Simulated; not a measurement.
## EuZn (Pm-3m): spiral energies by the generalised Bloch theorem

```
Eu Zn
1.0
     3.80800    0.00000    0.00000
     0.00000    3.80800    0.00000
     0.00000    0.00000    3.80800
Eu Zn
1 1
Direct
  0.00000 0.00000 0.00000
  0.50000 0.50000 0.50000
```

The geometry is a structure as deposited in COD, held fixed and not relaxed.

The runs share PBE, 10×10×10 k mesh, Fermi–Dirac smearing of 0.08 eV. PAW means the program on its default frozen-core files; LAPW is all-electron LAPW. Site moments are integrated in spheres about the atoms, whose radii differ between the methods. Start moments of the first PAW run (μB): Eu1 6.8.

Flat spirals without spin–orbit coupling: moments start in the xy plane and turn about z by q·R from cell to cell, and their directions inside a cell are free. q runs from Γ to M = (0.500, 0.500, 0.000) in reciprocal cell vectors. Energies count from each method's run at q = 0. Each q is a vector of the k mesh, and the mesh is shifted by q/2 where needed, so that both spin components are sampled on the same points as at q = 0. In the program a GGA is taken by the program's default for non-collinear spins.

Question: Where along the line is the energy lowest?

Answer: The lowest point lies at 1.000 of the way, 31.7 meV/cell under q = 0, so the antiferromagnetic state at the zone boundary wins along this line.
```
fraction of Γ–M  |q| (1/Å)  ΔF PAW (meV/cell)  ΔF LAPW (meV/cell)  largest moment, PAW (μB)
          0.000      0.000                0.0                 0.0                      6.78
          0.200      0.233               -2.2                   –                      6.79
          0.400      0.467               -4.3                   –                      6.80
          0.600      0.700               -8.9                   –                      6.80
          0.800      0.933              -22.0               -21.7                      6.82
          1.000      1.167              -31.7               -31.3                      6.83
```

Without U a semilocal functional puts the f levels too near the Fermi level, which can change moments and the order of magnetic states; site and cell moments are spin moments. Spin–orbit coupling is left out although heavy atoms are present. In at least one run the program's final test of stability wasn't made or came to no verdict. With open f shells a run can end in a state that isn't the lowest. The magnetic state is the one that this cell and start allow. It needn't be the compound's measured order, which may need a larger cell or be absent.

Timing: 9 timed runs behind this (inputs of 2 atoms) took 47 s to 10 min of wall time each (median 3 min), on 2 threads of Arm Neoverse V1. Launch command: `dft run input.yaml --threads 2 --pin off --max-ram 5120MiB --backend cpu --events-out ev --progress --plain --runs-dir out`. The hosts were shared, so the times are rough. The program was a development build.
